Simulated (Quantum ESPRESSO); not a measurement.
# TlF (Fmmm) in Quantum ESPRESSO: reference runs

Reference runs on TlF: the cell as given and a disturbed copy.

All numbers are computed with Quantum ESPRESSO 7.5; they aren't measurements. Logs are shortened: lines on timing, memory, paths and dates and some standing lists are left out, and cuts for length are marked.

### Step 1. The crystal as given

It takes space group Fmmm (No. 69, orthorhombic). The conventional cell has a = 5.180 Å, b = 5.495 Å, c = 6.080 Å, α = 90.00°, β = 90.00°, γ = 90.00°. Around Tl (site symmetry mmm) lie 4 F at 2.59 to 2.75 Å. F (site symmetry mmm) is surrounded by 4 Tl at 2.59 to 2.75 Å.

### Step 2. Single point, PBE

pw.in

```
&CONTROL
  calculation = 'scf'
  prefix = 'pwscf'
  outdir = './tmp'
  pseudo_dir = './pseudo'
  tprnfor = .true.
  tstress = .true.
  disk_io = 'nowf'
/
&SYSTEM
  ibrav = 0
  nat = 2
  ntyp = 2
  ecutwfc = 55
  ecutrho = 440
  nbnd = 16
  occupations = 'smearing'
  smearing = 'fd'
  degauss = 0.00367493
/
&ELECTRONS
  conv_thr = 4d-10
  electron_maxstep = 120
  mixing_beta = 0.5
/
ATOMIC_SPECIES
Tl   204.3800 Tl_pbe_v1.2.uspp.F.UPF
F     18.9984 f_pbe_v1.4.uspp.F.UPF
CELL_PARAMETERS angstrom
   0.0000000000    2.7475000000    3.0400000000
   2.5900000000    0.0000000000    3.0400000000
   2.5900000000    2.7475000000    0.0000000000
ATOMIC_POSITIONS crystal
Tl     0.0000000000    0.0000000000    0.0000000000
F      0.5000000000    0.5000000000    0.5000000000
K_POINTS automatic
8 8 8 0 0 0
```

Potentials or basis: SSSP 1.3 efficiency PBE.

Command:

```console
$ OMP_NUM_THREADS=1 pw.x -in pw.in > pw.out
```

pw.out:

```text
This program is part of the open-source Quantum ESPRESSO suite
     for quantum simulation of materials; please cite
         "P. Giannozzi et al., J. Phys.:Condens. Matter 21 395502 (2009);
         "P. Giannozzi et al., J. Phys.:Condens. Matter 29 465901 (2017);
         "P. Giannozzi et al., J. Chem. Phys. 152 154105 (2020);
     in publications or presentations arising from this work. More details at

     Message from routine setup:
     using ibrav=0 with symmetry is DISCOURAGED, use correct ibrav instead

     G-vector sticks info
     --------------------
     sticks:   dense  smooth     PW     G-vecs:    dense   smooth      PW
     Sum        1687     843    259                45541    16117    2723

     Using Slab Decomposition

     bravais-lattice index     =            0
     lattice parameter (alat)  =       7.7433  a.u.
     unit-cell volume          =     291.9696 (a.u.)^3
     number of atoms/cell      =            2
     number of atomic types    =            2
     number of electrons       =        20.00
     number of Kohn-Sham states=           16
     kinetic-energy cutoff     =      55.0000  Ry
     charge density cutoff     =     440.0000  Ry
     scf convergence threshold =      4.0E-10
     mixing beta               =       0.5000
     number of iterations used =            8  plain     mixing
     Exchange-correlation=  SLA  PW   PBX  PBC
                           (   1   4   3   4   0   0   0)

     celldm(1)=   7.743349  celldm(2)=   0.000000  celldm(3)=   0.000000
     celldm(4)=   0.000000  celldm(5)=   0.000000  celldm(6)=   0.000000

     crystal axes: (cart. coord. in units of alat)
               a(1) = (   0.000000   0.670514   0.741897 )
               a(2) = (   0.632077   0.000000   0.741897 )
               a(3) = (   0.632077   0.670514   0.000000 )

     reciprocal axes: (cart. coord. in units 2 pi/alat)
               b(1) = ( -0.791043  0.745697  0.673948 )
               b(2) = (  0.791043 -0.745697  0.673948 )
               b(3) = (  0.791043  0.745697 -0.673948 )

     PseudoPot. # 1 for Tl read from file:
     Tl_pbe_v1.2.uspp.F.UPF
     Pseudo is Ultrasoft + core correction, Zval = 13.0
     Generated by new atomic code, or converted to UPF format
     Using radial grid of  899 points,  6 beta functions with:
                l(1) =   0
                l(2) =   0
                l(3) =   1
                l(4) =   1
                l(5) =   2
                l(6) =   2
     Q(r) pseudized with  6 coefficients,  rinner =    1.100   1.100   1.100
                                                       1.100   1.100

     PseudoPot. # 2 for F  read from file:
     f_pbe_v1.4.uspp.F.UPF
     Pseudo is Ultrasoft, Zval =  7.0
     Generated by new atomic code, or converted to UPF format
     Using radial grid of  799 points,  4 beta functions with:
                l(1) =   0
                l(2) =   0
                l(3) =   1
                l(4) =   1
     Q(r) pseudized with  8 coefficients,  rinner =    0.950   0.950   0.950

     atomic species   valence    mass     pseudopotential
     Tl               13.00   204.38000     Tl( 1.00)
     F                 7.00    18.99840     F ( 1.00)

      8 Sym. Ops., with inversion, found

   Cartesian axes

     site n.     atom                  positions (alat units)
         1        Tl     tau(   1) = (   0.0000000   0.0000000   0.0000000  )
         2        F      tau(   2) = (   0.6320767   0.6705138   0.7418970  )

     number of k points=    95  Fermi-Dirac smearing, width (Ry)=  0.0037
                       cart. coord. in units 2pi/alat
        k(    1) = (   0.0000000   0.0000000   0.0000000), wk =   0.0039062
        k(    2) = (   0.0988804   0.0932121  -0.0842435), wk =   0.0312500
        k(    3) = (   0.1977608   0.1864242  -0.1684870), wk =   0.0312500
        k(    4) = (   0.2966412   0.2796363  -0.2527305), wk =   0.0312500
        k(    5) = (  -0.3955216  -0.3728484   0.3369740), wk =   0.0156250
        k(    6) = (   0.1977608   0.0000000   0.0000000), wk =   0.0078125
[... 87 lines left out ...]
        k(   94) = (   0.5932824  -0.7456968   0.0000000), wk =   0.0078125
        k(   95) = (   0.0000000   0.0000000  -0.6739480), wk =   0.0039062

     Dense  grid:    45541 G-vectors     FFT dimensions: (  54,  54,  48)

     Smooth grid:    16117 G-vectors     FFT dimensions: (  40,  36,  36)

     Check: negative core charge=   -0.000002

     Initial potential from superposition of free atoms

     starting charge      19.9951, renormalised to      20.0000

     negative rho (up, down):  5.004E-02 0.000E+00
     Starting wfcs are   13 randomized atomic wfcs +    3 random wfcs

     Self-consistent Calculation

     iteration #  1     ecut=    55.00 Ry     beta= 0.50
     Davidson diagonalization with overlap
     ethr =  1.00E-02,  avg # of iterations =  6.3

     negative rho (up, down):  4.989E-02 0.000E+00

     total energy              =    -193.55537466 Ry
     estimated scf accuracy    <       0.31144099 Ry

     iteration #  2     ecut=    55.00 Ry     beta= 0.50
     Davidson diagonalization with overlap
     ethr =  1.56E-03,  avg # of iterations =  2.1
[... 28 lines left out ...]
     negative rho (up, down):  4.941E-02 0.000E+00

     total energy              =    -193.66896002 Ry
     estimated scf accuracy    <       0.00010741 Ry

     iteration #  6     ecut=    55.00 Ry     beta= 0.50
     Davidson diagonalization with overlap
     c_bands:  1 eigenvalues not converged
     ethr =  5.37E-07,  avg # of iterations =  4.0

     negative rho (up, down):  4.941E-02 0.000E+00

     total energy              =    -193.66899232 Ry
     estimated scf accuracy    <       0.00000240 Ry

     iteration #  7     ecut=    55.00 Ry     beta= 0.50
     Davidson diagonalization with overlap
     ethr =  1.20E-08,  avg # of iterations =  4.4
[... 33 lines left out ...]
     iteration # 11     ecut=    55.00 Ry     beta= 0.50
     Davidson diagonalization with overlap
     ethr =  4.28E-12,  avg # of iterations =  3.4

     negative rho (up, down):  4.942E-02 0.000E+00

     End of self-consistent calculation

          k = 0.0000 0.0000 0.0000 (  2023 PWs)   bands (ev):

   -15.3973  -3.7458  -3.6954  -3.6927  -3.6825  -3.4977   0.9000   2.9016
     3.1154   3.2954  14.5355  15.8182  16.6544  18.1967  18.8599  19.0144

          k = 0.0989 0.0932-0.0842 (  2013 PWs)   bands (ev):

   -15.3856  -3.7356  -3.7050  -3.6849  -3.6721  -3.5266   0.7837   3.0606
     3.2344   3.4290  13.4154  14.7884  15.9264  17.4632  19.5625  19.6053
[... 458 lines left out ...]
   -15.3344  -3.7691  -3.6464  -3.5790  -3.5741  -3.5405   1.7963   2.3638
     2.8416   4.3700   9.1595  12.1203  12.9265  17.6484  20.7929  24.0144

          k = 0.0000 0.0000-0.6739 (  2034 PWs)   bands (ev):

   -15.3474  -3.8135  -3.6376  -3.5752  -3.5196  -3.4547   2.1848   2.6654
     2.9290   2.9681   8.9885  13.5494  13.9494  15.5480  19.6053  25.4629

     the Fermi energy is     6.8315 ev

!    total energy              =    -193.66899426 Ry
     estimated scf accuracy    <          5.9E-11 Ry
     smearing contrib. (-TS)   =      -0.00000000 Ry
     internal energy E=F+TS    =    -193.66899426 Ry

     The total energy is F=E-TS. E is the sum of the following terms:
     one-electron contribution =     -48.84673713 Ry
     hartree contribution      =      39.71305589 Ry
     xc contribution           =     -71.45902796 Ry
     ewald contribution        =    -113.07628506 Ry

     convergence has been achieved in  11 iterations

     negative rho (up, down):  4.942E-02 0.000E+00

     Forces acting on atoms (cartesian axes, Ry/au):

     atom    1 type  1   force =    -0.00000000    0.00000000    0.00000000
     atom    2 type  2   force =    -0.00000000   -0.00000000    0.00000000

     Total force =     0.000000     Total SCF correction =     0.000000

     Computing stress (Cartesian axis) and pressure

     negative rho (up, down):  4.942E-02 0.000E+00
          total   stress  (Ry/bohr**3)                   (kbar)     P=       34.88
   0.00050918   0.00000000  -0.00000000           74.90        0.00       -0.00
   0.00000000   0.00021678  -0.00000000            0.00       31.89       -0.00
  -0.00000000  -0.00000000  -0.00001473           -0.00       -0.00       -2.17

=------------------------------------------------------------------------------=
   JOB DONE.
=------------------------------------------------------------------------------=
```

Wall time 66 s (1 thread of Arm Neoverse V1, shared host); peak memory 0.25 GiB.

What came out:

```yaml
Free_energy: -2635.0009 eV
Pressure: 3.5 GPa
Band_gap_on_the_k_mesh: 1.94 eV, direct
```

Caveat: spin-orbit coupling is left out, which as a rule narrows the gap of such compounds by several tenths of an eV. A k mesh can miss the band edges.

### Step 3. Single point, PBE (atoms moved at random, drawn with an rms of 0.05 Å)

Changes to pw.in since step 2:

```diff
@@ -33,4 +33,4 @@
 ATOMIC_POSITIONS crystal
-Tl     0.0000000000    0.0000000000    0.0000000000
-F      0.5000000000    0.5000000000    0.5000000000
+Tl    -0.0063290000    0.0094370000   -0.0183760000
+F      0.4884870000    0.5021350000    0.4996870000
 K_POINTS automatic
```

Potentials or basis: SSSP 1.3 efficiency PBE.

Command:

```console
$ OMP_NUM_THREADS=1 pw.x -in pw.in > pw.out
```

pw.out:

```text
This program is part of the open-source Quantum ESPRESSO suite
     for quantum simulation of materials; please cite
[... 6 lines left out ...]
     --------------------
     sticks:   dense  smooth     PW     G-vecs:    dense   smooth      PW
     Sum        1687     843    259                45541    16117    2723

     Using Slab Decomposition

     bravais-lattice index     =            0
     lattice parameter (alat)  =       7.7433  a.u.
     unit-cell volume          =     291.9696 (a.u.)^3
     number of atoms/cell      =            2
     number of atomic types    =            2
     number of electrons       =        20.00
     number of Kohn-Sham states=           16
     kinetic-energy cutoff     =      55.0000  Ry
     charge density cutoff     =     440.0000  Ry
     scf convergence threshold =      4.0E-10
     mixing beta               =       0.5000
     number of iterations used =            8  plain     mixing
[... 163 lines left out ...]
     iteration # 11     ecut=    55.00 Ry     beta= 0.50
     Davidson diagonalization with overlap
     ethr =  2.05E-12,  avg # of iterations =  5.4

     negative rho (up, down):  4.979E-02 0.000E+00

     End of self-consistent calculation

     Number of k-points >= 100: set verbosity='high' to print the bands.

     the Fermi energy is     6.8267 ev

!    total energy              =    -193.66895169 Ry
     estimated scf accuracy    <          3.2E-11 Ry
     smearing contrib. (-TS)   =      -0.00000000 Ry
     internal energy E=F+TS    =    -193.66895169 Ry

     The total energy is F=E-TS. E is the sum of the following terms:
     one-electron contribution =     -48.87340764 Ry
     hartree contribution      =      39.72600691 Ry
     xc contribution           =     -71.45931430 Ry
     ewald contribution        =    -113.06223665 Ry

     convergence has been achieved in  11 iterations

     negative rho (up, down):  4.979E-02 0.000E+00

     Forces acting on atoms (cartesian axes, Ry/au):

     atom    1 type  1   force =     0.00182512    0.00055934    0.00066785
     atom    2 type  2   force =    -0.00182512   -0.00055934   -0.00066785

     Total force =     0.002860     Total SCF correction =     0.000003

     Computing stress (Cartesian axis) and pressure

     negative rho (up, down):  4.979E-02 0.000E+00
          total   stress  (Ry/bohr**3)                   (kbar)     P=       35.11
   0.00051055  -0.00000027   0.00000022           75.10       -0.04        0.03
  -0.00000027   0.00021884  -0.00000004           -0.04       32.19       -0.01
   0.00000022  -0.00000004  -0.00001343            0.03       -0.01       -1.98

=------------------------------------------------------------------------------=
   JOB DONE.
=------------------------------------------------------------------------------=
```

Wall time 2.8 min (1 thread of Arm Neoverse V1, shared host); peak memory 0.32 GiB.

Results:

```
Free energy            : -2635.0003 eV
Pressure               : 3.5 GPa
Largest force          : 0.052 eV/Å
Band gap on the k mesh : 1.94 eV, direct
```

Forces in eV/Å, atoms in the order of the input:
```
Tl   0.047  0.014  0.017
F   -0.047 -0.014 -0.017
```

Stress tensor (GPa, compression positive):
```
 7.51  0.00  0.00
 0.00  3.22  0.00
 0.00  0.00 -0.20
```

Levels at points of the mesh, in eV from the valence-band top:
```tsv
k point	band 7	band 8	band 9	band 10	band 11	band 12	band 13	band 14
(0.00, 0.00, 0.00)	-4.99	-2.99	-2.78	-2.60	8.64	9.92	10.75	12.30
(0.00, 0.00, -0.50)	-5.31	-2.54	-2.41	-0.01	1.94	6.55	8.18	11.08
(0.00, -0.50, -0.50)	-3.96	-3.34	-2.93	-2.30	4.58	6.14	6.61	8.36
(-0.50, 0.00, -0.50)	-3.87	-3.46	-2.81	-2.48	3.98	6.52	7.38	8.91
(-0.50, -0.50, 0.00)	-3.72	-3.24	-2.99	-2.87	3.10	7.66	8.05	9.67
(0.50, 0.50, 0.50)	-5.32	-2.54	-2.41	0.00	1.94	6.56	8.19	11.08
(-0.50, 0.00, 0.00)	-5.32	-2.54	-2.41	0.00	1.94	6.56	8.19	11.08
(0.00, -0.50, 0.00)	-5.32	-2.54	-2.41	0.00	1.94	6.56	8.19	11.08
```

Caveat: spin-orbit coupling is left out, which as a rule narrows the gap of such compounds by several tenths of an eV. A k mesh can miss the band edges.
